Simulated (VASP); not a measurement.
Runs of VASP 6.6.1 on MgO2. The structure is cubic, space group Pa-3 (No. 205). The conventional cell has a = 4.829 Å, b = 4.829 Å, c = 4.829 Å, α = 90.00°, β = 90.00°, γ = 90.00°. Around Mg (site symmetry -3) lie 6 O at 2.07 Å. Around O (site symmetry 3) lie 1 O at 1.50 Å. The cell is a database's computed one.

```csv
task,level,potentials or basis,cell,cutoff (eV),gap on the mesh (eV),pressure (GPa),relaxed volume (Å³/atom)
relaxation of cell and atoms,RPBE,"VASP PAW PBE potentials, release 64 (Mg, O)",relaxed,600,3.78,0.1,(b)
band structure,LDA,"VASP PAW LDA potentials, release 64 (Mg, O)",as given,520,3.77,-,-
relaxation of cell and atoms,PBEsol,"VASP PAW PBE potentials, release 64 (Mg, O)",relaxed,600,(a),0.0,9.41
band structure,RPBE,"VASP PAW PBE potentials, release 64 (Mg, O)",as given,520,4.05,-,-
band structure,PBEsol,"VASP PAW PBE potentials, release 64 (Mg, O)",as given,520,3.85,-,-
```

Alike in all rows: no spin polarisation; k mesh 6 × 6 × 6; smearing fermi-dirac 0.05 eV.

Estimate the missing entries.

(a) 3.90; (b) 10.07.

Caveats: the PAW data sets were made with another functional, which shifts forces and pressure a little (some runs).

A k mesh can miss the band edges.

Runs at the PBE level aren't shown here.

Wall times with 12 atoms in the input: RPBE band structure, 2.6 min; PBEsol cell relaxation, 2.7 min; PBEsol band structure, 2.7 min; LDA band structure, 3.9 min; RPBE cell relaxation, 4.1 min. They ran on one MPI rank of Intel Xeon 6975P-C (Granite Rapids). Launch command: `mpirun -np 1 vasp_std > vasp.out`. Each time covers all that its run computed. The hosts were shared with other jobs.
